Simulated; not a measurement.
**BaScO₂F (P4/mmm), a vibration from a frozen displacement**

All numbers below come from DFT PBE, scalar-relativistic, plane waves, PAW. Settings: plane waves to 420 eV, k-mesh 6×6×6 (Γ-centred), Gaussian smearing 0.05 eV. Spin–orbit coupling is left out, which matters for the heavy elements here. No spin polarisation. Energies are free energies at this smearing, counted from the undisturbed cell; pressure is positive in compression.

Reference structure (relaxed at this level; it needn't be the usual structure):

```
CELL_PARAMETERS angstrom
4.19236 0.00000 0.00000
0.00000 4.19236 0.00000
0.00000 0.00000 4.19557
ATOMIC_POSITIONS crystal
Ba 0.50000 0.50000 0.50000
Sc 0.00000 0.00000 0.00000
O 0.50000 0.00000 0.00000
O 0.00000 0.50000 0.00000
F 0.00000 0.00000 0.50000
```

Atom 2 (Sc) is moved by x along the Cartesian unit vector (0.577, 0.577, 0.577); the cell and all other atoms stay fixed. The cell's volume is 73.74 Å³; the moved atoms weigh 44.956 u together and the others 188.323 u. Some rows repeat others by symmetry and weren't run.

| x (Å) | ΔE (meV/cell) | total force on the moved atoms along the move (eV/Å) | pressure (GPa) |
| --- | --- | --- | --- |
| -0.2000 | 168.92 | 1.7730 | 1.5635 |
| -0.1800 | 135.52 | 1.5688 | 1.2676 |
| -0.1600 | 106.12 | 1.3721 | 1.0021 |
| -0.1400 | 80.59 | 1.1826 | 0.7673 |
| -0.1200 | 58.78 | 0.9997 | 0.5634 |
| -0.1000 | 40.56 | 0.8230 | 0.3906 |
| -0.0800 | 25.82 | 0.6517 | 0.2491 |
| -0.0600 | 14.46 | 0.4847 | 0.1389 |
| -0.0400 | 6.41 | 0.3212 | 0.0602 |
| 0.0000 | 0.00 | 0.0000 | -0.0029 |
| 0.0400 | 6.41 | -0.3212 | 0.0602 |
| 0.0600 | 14.46 | -0.4847 | 0.1389 |
| 0.0800 | 25.82 | -0.6517 | 0.2491 |
| 0.1000 | 40.56 | -0.8230 | 0.3906 |
| 0.1200 | 58.78 | -0.9997 | 0.5634 |
| 0.1400 | 80.59 | -1.1826 | 0.7673 |
| 0.1600 | 106.12 | -1.3721 | 1.0021 |
| 0.1800 | 135.52 | -1.5688 | 1.2676 |
| 0.2000 | 168.92 | -1.7730 | 1.5635 |

Problem. What frequency belongs to this motion?

Solution. The force constant is k = −dF/dx = 8.031 eV/Å², from the parabola through x = -0.0400, 0 and 0.0400. In every cell the moved atoms swing against the rest, so the mass is μ = m₁m₂/(m₁ + m₂) = 36.292 u, and ν̃ = 521.5 cm⁻¹ × √(|k|/μ) = 245 cm⁻¹. The pattern needn't be a normal mode: ν̃² is then a weighted mean of the squared nonzero frequencies at the zone centre of this cell, taken without macroscopic field, so it lies between the lowest and the highest of them.

Problem. How far does the harmonic law reach?

Solution. At x = -0.200 Å, kx²/2 = 160.62 meV against the computed 168.92 meV (+5.2 %): the well is still close to harmonic there.

Problem. The pressure changes with x². What does that say about the frequency under compression?

Solution. With E = k(V)x²/2, k ∝ V^(−2γ) and x scaling with the cell as V^(1/3), P − P0 = −∂E/∂V = (2γ − 2/3) ΔE/V. At x = 0.0600 Å, V(P − P0) = 73.74 × 0.14176 / 160.2 eV = 65.25 meV and ΔE = 14.46 meV, so γ = 1/3 + V(P − P0)/(2ΔE) = 2.59. This is the Grüneisen parameter of the motion under uniform scaling of the cell: shrinking the cell evenly by 1 % in volume raises the frequency by about 2.59 %.

Cost: 10 runs of about 1 core-minutes in all, on Intel Xeon 6975P-C (Granite Rapids) (shared hosts).